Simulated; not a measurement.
**PdPt: the effect of functional**

PdPt:

```xyz
2
Lattice="1.3647 0.7879 4.4987 -1.3647 0.7879 4.4987 0.0000 -1.5758 4.4987" Properties=species:S:1:pos:R:3 pbc="T T T"
Pt    0.0000    0.0000    6.7481
Pd    0.0000    0.0000    0.0000
```

The cell comes from a database or a generator and needn't be the stable form of this composition.

The cell isn't the ideal one: volume scaled by 0.96.

Alike in all runs:

| Property | Result |
| --- | --- |
| Program | unnamed code |
| Task | single point |
| Potentials or basis | built-in PAW |
| k mesh | 11 × 11 × 11 |
| Occupations | fermi-dirac, width 0.05 eV |
| Spin | no spin polarisation |

| functional | cutoff | pressure (GPa) |
| --- | --- | --- |
| LDA | 420 eV (not typed: the program's choice for these potentials) | -1.8 |
| PBEsol | 420 eV (not typed: the program's choice for these potentials) | ? |
| r2SCAN | 500 eV (not typed: the program's choice for these potentials) | 9.3 |

Task: What does the run with functional PBEsol give?

Result: Pressure 4.1 GPa.

Caveats: the PAW data sets come from PBE, with cores solved anew for the run's functional, which leaves a small shift of forces and pressure.

Runs at the PBE level aren't shown here.

Wall times with 2 atoms in the input: LDA single point, 3.7 s; PBEsol single point, 5.6 s; r2SCAN single point, 10 s. They ran on one thread of Intel Xeon at 2.3 GHz. This isn't a like-for-like benchmark. The hosts were shared, so the times are rough. The program was a development build.
